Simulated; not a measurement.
**Computed properties of GdIn**

```xyz
2
Lattice="3.8300 0.0000 0.0000 0.0000 3.8300 0.0000 0.0000 0.0000 3.8300" Properties=species:S:1:pos:R:3 pbc="T T T"
Gd    0.0000    0.0000    0.0000
In    1.9150    1.9150    1.9150
```

Atom numbers follow the list: Gd1, In2.

The cell is COD entry 2310167, as deposited and not checked against the literature; nothing was relaxed.

Where the f shell is localised, expect the real compound to differ from this run without U.

Other magnetic orders may lie lower; this is the state that the run reached.

No spin–orbit coupling, which matters for the heavy atoms here.

Levels of theory: DFT, PBE, all-electron LAPW, scalar-relativistic; DFT, PBE, PAW with the program's default frozen-core files, scalar-relativistic.

For LAPW: a Γ-centred 9×9×9 k mesh, Fermi–Dirac smearing of 0.05 eV, basis error target 0.25 meV/atom, spin-polarised from start moments Gd1 7 μB. PAW takes a cutoff of 420 eV at this cell. The runs share mesh, smearing and spin set-up. Values come from LAPW unless marked.

```
Pressure at this cell                                                                                                  : -0.62 GPa
Band gap                                                                                                               : none: bands cross the Fermi level, a metal
Moment of the cell                                                                                                     : 7.21 μB
Moments in the spheres                                                                                                 : Gd1 7.14, In2 -0.04 μB
Density of states at the Fermi level (0.2 eV bin)                                                                      : 1.45 states/eV per cell
Löwdin charges (with 0.03 e of the cell spilling out of the atomic basis, so their sizes and signs hang on that basis) : Gd1 0.44, In2 -0.41 e
Bader charges (from the PAW run)                                                                                       : Gd1 +1.11, In2 -1.11 e
Volume per atom                                                                                                        : 28.09 Å³
```

Cost: of two timed runs behind this (inputs of 2 atoms), the shorter took 37 s of wall time and the longer 2.2 min, on one thread (processor not recorded). The program was a development build.
